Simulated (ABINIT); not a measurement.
# ScCuO2 (P6_3/mmc) in ABINIT: reference runs

How does ScCuO2 come out in PBE? The cell is run as given.

All numbers are computed with ABINIT 10.8.3 (patched build); they aren't measurements. Logs are shortened: lines on timing, memory, paths and dates and some standing lists are left out, and cuts for length are marked. The log counts tension as positive stress, the text compression.

### Step 1. Starting point

Symmetry: P6_3/mmc, No. 194, hexagonal system. The conventional cell has a = 3.215 Å, b = 3.215 Å, c = 11.386 Å, α = 90.00°, β = 90.00°, γ = 120.00°. Around Cu (site symmetry -6m2) lie 2 O at 1.83 Å. Sc (site symmetry -3m) is surrounded by 6 O at 2.12 Å. O (site symmetry 3m) has 1 Cu at 1.83 Å as nearest neighbours.

### Step 2. Single point, PBE

File run.abi:

```
# Pseudopotentials
pp_dirpath "./"
pseudos "Cu.GGA_PBE-JTH.xml, Sc.GGA_PBE-JTH.xml, O.GGA_PBE-JTH.xml"

# Structure
acell 3.2146 3.2146 11.3857 Angstrom
rprim
     1.0000000000     0.0000000000     0.0000000000
    -0.5000000000     0.8660254038     0.0000000000
     0.0000000000     0.0000000000     1.0000000000
ntypat 3
znucl 29 21 8
natom 8
typat 1 1 2 2 3 3 3 3
xred
     0.6666666667     0.3333333333     0.7500000000
     0.3333333333     0.6666666667     0.2500000000
     0.0000000000     0.0000000000     0.0000000000
     0.0000000000     0.0000000000     0.5000000000
     0.6666666667     0.3333333333     0.9107200000
     0.3333333333     0.6666666667     0.4107200000
     0.6666666667     0.3333333333     0.5892800000
     0.3333333333     0.6666666667     0.0892800000

# Plane-wave basis
ecut 26.0
pawecutdg 48.0

# k points
kptopt 1
ngkpt 10 10 3
nshiftk 1
shiftk 0.0 0.0 0.0

# Exchange and correlation
ixc 11

# Bands and occupations
nband 51
occopt 3
tsmear 0.05 eV

# SCF cycle
nstep 100
tolvrs 1.0e-9

# Output
iomode 3
prtwf 0
prteig 0
prtebands 0
prtden 1
prtvha 1
prtvclmb 1
prtpot 1
```

Potentials or basis: JTH PAW PBE v2.0.

Run with:

```console
abinit run.abi > log 2>&1
```

run.abo:

```text
.Version 10.8.3 of ABINIT
 Symmetries : space group P6_3/m m c (#194); Bravais hP (primitive hexag.)
================================================================================
 Values of the parameters that define the memory need of the present run
     intxc =       0    ionmov =       0      iscf =      17    lmnmax =      18
     lnmax =       6     mgfft =     100  mpssoang =       3    mqgrid =    6711
     natom =       8  nloc_mem =       2    nspden =       1   nspinor =       1
    nsppol =       1      nsym =      24    n1xccc =       1    ntypat =       3
    occopt =       3   xclevel =       2
       mpw =        4379          nfft =       90000          nkpt =          28
 PAW method is used; the additional fine FFT grid is defined by:
   mgfftf=       144    nfftf =    230400
================================================================================
================================================================================

--------------------------------------------------------------------------------
------------- Echo of variables that govern the present computation ------------
--------------------------------------------------------------------------------
 -outvars: echo values of preprocessed input variables --------
            acell      6.0747136043E+00  6.0747136043E+00  2.1515854752E+01 Bohr
              amu      6.35460000E+01  4.49559100E+01  1.59994000E+01
             ecut      2.60000000E+01 Hartree
              ixc          11
         kptrlatt       10    0    0      0   10    0      0    0    3
          kptrlen      6.07471360E+01
            natom           8
            nband          51
            ngfft          30      30     100
          ngfftdg          40      40     144
             nkpt          28
            nstep         100
             nsym          24
           ntypat           3
           occopt           3
        pawecutdg      4.80000000E+01 Hartree
         pawxcdev           0
        prtebands           0
           prteig           0
           prtpot           1
         prtvclmb           1
           prtvha           1
            prtwf           0
            rprim      1.0000000000E+00  0.0000000000E+00  0.0000000000E+00
                      -5.0000000000E-01  8.6602540380E-01  0.0000000000E+00
                       0.0000000000E+00  0.0000000000E+00  1.0000000000E+00
          spgroup         194
           tolvrs      1.00000000E-09
           tsmear      1.83746611E-03 Hartree
            typat      1  1  2  2  3  3  3  3
           useylm           1
           xangst      1.6073000000E+00  9.2797508769E-01  8.5392750000E+00
                      -1.0303849001E-16  1.8559501754E+00  2.8464250000E+00
                      -2.9741024458E-17 -5.1512965431E-17  1.2640666291E-15
                      -2.9741024458E-17 -5.1512965431E-17  5.6928500000E+00
                       1.6073000000E+00  9.2797508769E-01  1.0369184704E+01
                      -1.0303849001E-16  1.8559501754E+00  4.6763347040E+00
                       1.6073000000E+00  9.2797508769E-01  6.7093652960E+00
                      -1.0303849001E-16  1.8559501754E+00  1.0165152960E+00
            xcart      3.0373568022E+00  1.7536187674E+00  1.6136891064E+01
                      -1.9471452655E-16  3.5072375348E+00  5.3789636879E+00
                      -5.6202390930E-17 -9.7345396599E-17  2.3887397340E-15
                      -5.6202390930E-17 -9.7345396599E-17  1.0757927376E+01
                       3.0373568022E+00  1.7536187674E+00  1.9594919240E+01
                      -1.9471452655E-16  3.5072375348E+00  8.8369918636E+00
                       3.0373568022E+00  1.7536187674E+00  1.2678862888E+01
                      -1.9471452655E-16  3.5072375348E+00  1.9209355122E+00
             xred      6.6666666667E-01  3.3333333333E-01  7.5000000000E-01
                       3.3333333333E-01  6.6666666667E-01  2.5000000000E-01
                      -1.8503717077E-17 -1.8503717077E-17  1.1102230246E-16
                      -1.8503717077E-17 -1.8503717077E-17  5.0000000000E-01
                       6.6666666667E-01  3.3333333333E-01  9.1072000000E-01
                       3.3333333333E-01  6.6666666667E-01  4.1072000000E-01
                       6.6666666667E-01  3.3333333333E-01  5.8928000000E-01
                       3.3333333333E-01  6.6666666667E-01  8.9280000000E-02
            znucl       29.00000   21.00000    8.00000

================================================================================

 chkinp: Checking input parameters for consistency.

[... 186 lines left out ...]
    7      1.60730000000000     0.92797508768516     6.70936529600000
    8     -0.00000000000000     1.85595017537032     1.01651529600000

 cartesian forces (hartree/bohr) at end:
    1      0.00000000000000    -0.00000000000000    -0.00000000000000
    2     -0.00000000000000    -0.00000000000000    -0.00000000000000
    3     -0.00000000000000    -0.00000000000000    -0.00000000000000
    4     -0.00000000000000    -0.00000000000000    -0.00000000000000
    5      0.00000000000000     0.00000000000000    -0.00047033722899
    6     -0.00000000000000    -0.00000000000000    -0.00047033722899
    7      0.00000000000000     0.00000000000000     0.00047033722899
    8     -0.00000000000000    -0.00000000000000     0.00047033722899
 frms,max,avg= 1.9201437E-04 4.7033723E-04   0.000E+00  0.000E+00  0.000E+00 h/b

 cartesian forces (eV/Angstrom) at end:
    1      0.00000000000000    -0.00000000000000    -0.00000000000000
    2     -0.00000000000000    -0.00000000000000    -0.00000000000000
    3     -0.00000000000000    -0.00000000000000    -0.00000000000000
    4     -0.00000000000000    -0.00000000000000    -0.00000000000000
    5      0.00000000000000     0.00000000000000    -0.02418571274201
    6     -0.00000000000000    -0.00000000000000    -0.02418571274201
    7      0.00000000000000     0.00000000000000     0.02418571274201
    8     -0.00000000000000    -0.00000000000000     0.02418571274201
 frms,max,avg= 9.8737759E-03 2.4185713E-02   0.000E+00  0.000E+00  0.000E+00 e/A
 length scales=  6.074713604343  6.074713604343 21.515854751748 bohr
              =  3.214600000000  3.214600000000 11.385700000000 angstroms
 Fermi (or HOMO) energy (hartree) =   0.23636   Average Vxc (hartree)=  -0.38117
 Eigenvalues (hartree) for nkpt=  28  k points:
 kpt#   1, nband= 51, wtk=  0.00333, kpt=  0.0000  0.0000  0.0000 (reduced coord)
  -3.89636   -3.89636   -2.33726   -2.33726   -2.32705   -2.32705   -2.32705   -2.32705
  -1.59920   -1.59920   -0.82018   -0.82009   -0.80647   -0.80647   -0.80647   -0.80647
  -0.49401   -0.48775   -0.45505   -0.44696   -0.04974   -0.00362    0.01220    0.02932
   0.02932    0.03784    0.03784    0.07620    0.08720    0.08720    0.08823    0.09119
   0.11458    0.11458    0.14428    0.14428    0.14445    0.14445    0.15813    0.15813
   0.18217    0.18217    0.28438    0.31692    0.31692    0.31742    0.31742    0.33539
   0.33877    0.35035    0.41260
      occupation numbers for kpt#   1
   2.00000    2.00000    2.00000    2.00000    2.00000    2.00000    2.00000    2.00000
   2.00000    2.00000    2.00000    2.00000    2.00000    2.00000    2.00000    2.00000
   2.00000    2.00000    2.00000    2.00000    2.00000    2.00000    2.00000    2.00000
   2.00000    2.00000    2.00000    2.00000    2.00000    2.00000    2.00000    2.00000
   2.00000    2.00000    2.00000    2.00000    2.00000    2.00000    2.00000    2.00000
   2.00000    2.00000    0.00000    0.00000    0.00000    0.00000    0.00000    0.00000
   0.00000    0.00000    0.00000
 prteigrs : prtvol=0 or 1, do not print more k-points.

--- !EnergyTerms
iteration_state     : {dtset: 1, }
comment             : Components of total free energy in Hartree
kinetic             :  6.58111787415730E+01
hartree             :  1.54606753483577E+02
xc                  : -2.38497141189844E+01
Ewald energy        : -3.15314243189389E+02
psp_core            :  1.51679288779521E+01
local_psp           : -4.07302262259396E+02
PAW spherical_terms : -4.40818700610536E+01
internal            : -5.54962228525721E+02
'-kT*entropy'       : -6.74974472408023E-13
total_energy        : -5.54962228525722E+02
total_energy_eV     : -1.51012915523438E+04
...

--- !EnergyTermsDC
iteration_state     : {dtset: 1, }
comment             : '"Double-counting" decomposition of free energy'
band_energy         : -5.93712150716392E+01
Ewald energy        : -3.15314243189389E+02
psp_core            :  1.51679288779521E+01
xc_dc               : -1.47896153786924E+02
PAW spherical_terms : -4.75485366813453E+01
internal            : -5.54962219851345E+02
'-kT*entropy'       : -6.74974472408023E-13
total_energy_dc     : -5.54962219851346E+02
total_energy_dc_eV  : -1.51012913163020E+04
...

--- !EnergyTermsWithPAWCore
iteration_state     : {dtset: 1, }
comment             : 'Components of total free energy, including PAW core contributions'
Total energy        : -5.13985497643699E+03
Total energy DC     : -5.13985496776261E+03
Total energy (eV)   : -1.39862579012155E+05
Total energy DC (eV): -1.39862578776113E+05
...

 Cartesian components of stress tensor (hartree/bohr^3)
  sigma(1 1)= -9.70201807E-05  sigma(3 2)=  0.00000000E+00
  sigma(2 2)= -9.70201815E-05  sigma(3 1)=  0.00000000E+00
  sigma(3 3)= -1.08850592E-04  sigma(2 1)=  0.00000000E+00

-Cartesian components of stress tensor (GPa)         [Pressure=  2.9705E+00 GPa]
- sigma(1 1)= -2.85443227E+00  sigma(3 2)=  0.00000000E+00
- sigma(2 2)= -2.85443229E+00  sigma(3 1)=  0.00000000E+00
- sigma(3 3)= -3.20249499E+00  sigma(2 1)=  0.00000000E+00

== END DATASET(S) ==============================================================
================================================================================

 -outvars: echo values of variables after computation  --------
            acell      6.0747136043E+00  6.0747136043E+00  2.1515854752E+01 Bohr
           etotal     -5.5496221985E+02
            fcart      6.4929884485E-32 -2.5616312295E-29 -0.0000000000E+00
                      -4.4260537924E-29 -2.4991524190E-32 -0.0000000000E+00
                      -2.2357523558E-29 -1.2670702764E-29 -0.0000000000E+00
                      -2.2357523558E-29 -1.2770668861E-29 -0.0000000000E+00
                       5.0980780968E-28  2.9427519734E-28 -4.7033722899E-04
                      -2.2097804020E-29 -1.2820651910E-29 -4.7033722899E-04
                       3.3250593845E-28  1.9190991426E-28  4.7033722899E-04
                      -7.3130528896E-28 -4.2228178424E-28  4.7033722899E-04
            rprim      1.0000000000E+00  0.0000000000E+00  0.0000000000E+00
                      -5.0000000000E-01  8.6602540380E-01  0.0000000000E+00
                       0.0000000000E+00  0.0000000000E+00  1.0000000000E+00
           strten     -9.7020180706E-05 -9.7020181496E-05 -1.0885059233E-04
                       0.0000000000E+00  0.0000000000E+00  0.0000000000E+00
           xangst      1.6073000000E+00  9.2797508769E-01  8.5392750000E+00
                      -1.0303849001E-16  1.8559501754E+00  2.8464250000E+00
                      -2.9741024458E-17 -5.1512965431E-17  1.2640666291E-15
                      -2.9741024458E-17 -5.1512965431E-17  5.6928500000E+00
                       1.6073000000E+00  9.2797508769E-01  1.0369184704E+01
                      -1.0303849001E-16  1.8559501754E+00  4.6763347040E+00
                       1.6073000000E+00  9.2797508769E-01  6.7093652960E+00
                      -1.0303849001E-16  1.8559501754E+00  1.0165152960E+00
             xred      6.6666666667E-01  3.3333333333E-01  7.5000000000E-01
                       3.3333333333E-01  6.6666666667E-01  2.5000000000E-01
                      -1.8503717077E-17 -1.8503717077E-17  1.1102230246E-16
                      -1.8503717077E-17 -1.8503717077E-17  5.0000000000E-01
                       6.6666666667E-01  3.3333333333E-01  9.1072000000E-01
                       3.3333333333E-01  6.6666666667E-01  4.1072000000E-01
                       6.6666666667E-01  3.3333333333E-01  5.8928000000E-01
                       3.3333333333E-01  6.6666666667E-01  8.9280000000E-02
 Calculation completed.
```

Run time: 11 min. Hardware: 1 thread of Arm Neoverse V1, shared host; peak memory 0.34 GiB.

What came out:

```
Free energy                                           : -15101.2913 eV
Pressure                                              : 3.0 GPa
Largest force                                         : 0.024 eV/Å
Band gap on the k mesh                                : 2.35 eV, direct
Valence electrons inside the program's atomic spheres : Cu 17.38; Sc 9.34; O 4.60
```

Forces in eV/Å, atoms in the order of the input:
```
Cu   0.000  0.000  0.000
Cu   0.000  0.000  0.000
Sc   0.000  0.000  0.000
Sc   0.000  0.000  0.000
O    0.000  0.000 -0.024
O    0.000  0.000 -0.024
O    0.000  0.000  0.024
O    0.000  0.000  0.024
```

Levels at points of the mesh, in eV from the valence-band top:
| k point | band 39 | band 40 | band 41 | band 42 | band 43 | band 44 | band 45 | band 46 |
| --- | --- | --- | --- | --- | --- | --- | --- | --- |
| (0.00, 0.00, 0.00) | -0.89 | -0.89 | -0.24 | -0.24 | 2.54 | 3.43 | 3.43 | 3.44 |
| (0.50, 0.00, 0.00) | -0.52 | -0.49 | -0.18 | 0.00 | 2.35 | 3.03 | 3.49 | 3.76 |

Caveat: an odd mesh through Γ misses points on the zone boundary, where band edges often lie.

### Step 3. Single point, PBE

File run.py:

```python
import json, os
import numpy as np
from ase.units import GPa
from ase.calculators.abinit import Abinit, AbinitProfile
from ase import Atoms

atoms = Atoms(['Cu', 'Cu', 'Sc', 'Sc', 'O', 'O', 'O', 'O'],
              cell=[[3.2146, 0.0, 0.0], [-1.6073, 2.783925263, 0.0], [0.0, 0.0, 11.3857]],
              scaled_positions=[[0.6666666667, 0.3333333333, 0.75], [0.3333333333, 0.6666666667, 0.25], [0.0, 0.0, 0.0], [0.0, 0.0, 0.5], [0.6666666667, 0.3333333333, 0.91072], [0.3333333333, 0.6666666667, 0.41072], [0.6666666667, 0.3333333333, 0.58928], [0.3333333333, 0.6666666667, 0.08928]],
              pbc=True)

profile = AbinitProfile(command='abinit', pp_paths=[os.path.abspath('pseudos')])
params = dict(
    pps='pawxml', xc='PBE',
    ecut=707.496,
    pawecutdg=1306.1465,
    kptopt=1,
    ngkpt=[10, 10, 3],
    nshiftk=1,
    shiftk=[0.0, 0.0, 0.0],
    ixc=11,
    nband=51,
    occopt=3,
    tsmear=0.05,
    nstep=100,
    tolvrs=1e-09,
    prtwf=0,
    prtden=0,
)

atoms.calc = Abinit(profile=profile, directory='run', **params)
energy = atoms.get_potential_energy()
forces = atoms.get_forces()
stress = atoms.get_stress()
print(f'energy {energy:.6f} eV')
print('forces (eV/A)')
print(np.round(forces, 5))
print('stress (GPa, Voigt, tension positive)', np.round(stress / GPa, 4))
json.dump(dict(energy=energy, forces=forces.tolist(), stress=stress.tolist(), cell=atoms.cell.tolist(), frac=atoms.get_scaled_positions(wrap=False).tolist()), open('results.json', 'w'))
```

Potentials or basis: JTH PAW PBE v2.0.

Run with:

```console
python run.py
```

Run time: 12 min. Hardware: 1 thread of Arm Neoverse V1, shared host; peak memory 0.31 GiB.

It converged, with:

* Free energy: -15101.2913 eV
* Pressure: 3.0 GPa
* Largest force: 0.024 eV/Å
* Band gap on the k mesh: 2.35 eV, direct
* Valence electrons inside the program's atomic spheres: Cu 17.38; Sc 9.34; O 4.60

Forces in eV/Å, atoms in the order of the input:
```
Cu   0.000  0.000  0.000
Cu   0.000  0.000  0.000
Sc   0.000  0.000  0.000
Sc   0.000  0.000  0.000
O    0.000  0.000 -0.024
O    0.000  0.000 -0.024
O    0.000  0.000  0.024
O    0.000  0.000  0.024
```

Stress tensor (GPa, compression positive):
```
2.85 0.00 0.00
0.00 2.85 0.00
0.00 0.00 3.20
```

Levels at points of the mesh, in eV from the valence-band top:
| k point | band 39 | band 40 | band 41 | band 42 | band 43 | band 44 | band 45 | band 46 |
| --- | --- | --- | --- | --- | --- | --- | --- | --- |
| (0.00, 0.00, 0.00) | -0.89 | -0.89 | -0.24 | -0.24 | 2.54 | 3.43 | 3.43 | 3.44 |
| (0.50, 0.00, 0.00) | -0.52 | -0.49 | -0.18 | 0.00 | 2.35 | 3.03 | 3.49 | 3.76 |

Caveat: an odd mesh through Γ misses points on the zone boundary, where band edges often lie. A hybrid or GW would open this gap; PBE tends to underestimate it.
